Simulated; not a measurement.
CsBr: the effect of target pressure

The system is CsBr.

```
Cs Br
1.0
     4.32562    0.00000    0.00000
     0.00000    4.32562    0.00000
     0.00000    0.00000    4.32562
Cs Br
1 1
Direct
  0.00000 0.00000 0.00000
  0.50000 0.50000 0.50000
```

The cell comes from a database or a generator and needn't be the stable form of this composition.

Alike in all runs:

| Quantity | Value |
| --- | --- |
| Program | unnamed code |
| Task | relaxation of cell and atoms |
| Functional | PBEsol |
| Potentials or basis | all-electron LAPW, scalar-relativistic |
| Basis error allowed | 0.001 eV/atom |
| k mesh | 6 × 6 × 6 |
| Occupations | fermi-dirac, width 0.05 eV |
| Spin | no spin polarisation |

Each run relaxes the cell or the atoms first.

Question: One run gave: relaxed volume 25.03 Å³/atom; gap on the mesh 3.38 eV. Which target pressure did it use?
A. 30 GPa
B. 10 GPa
C. 20 GPa
D. 0 GPa
E. 5 GPa

Answer: C.

| target pressure | relaxed volume (Å³/atom) | gap on the mesh (eV) |
| --- | --- | --- |
| 0 GPa | 38.19 | 4.45 |
| 5 GPa | 31.54 | 4.34 |
| 10 GPa | 28.47 | 3.98 |
| 20 GPa | 25.03 | 3.38 |
| 30 GPa | 22.94 | 2.87 |

Caveats: spin-orbit coupling is left out, which moves the levels of the heavy elements; the volume moved by over 15 % (some runs).

A k mesh can miss the band edges.

Time and hardware: 5 timed runs behind this (PBEsol cell relaxation; inputs of 2 atoms) needed 18 to 26 s of wall time each (median 21 s), on one thread of Arm Neoverse V1. Launch command: `dft run input.yaml --threads 1 --pin off --max-ram 3072MiB --backend cpu --events-out ev --progress --plain --runs-dir out`. The hosts were shared with other jobs. The program was a development build.
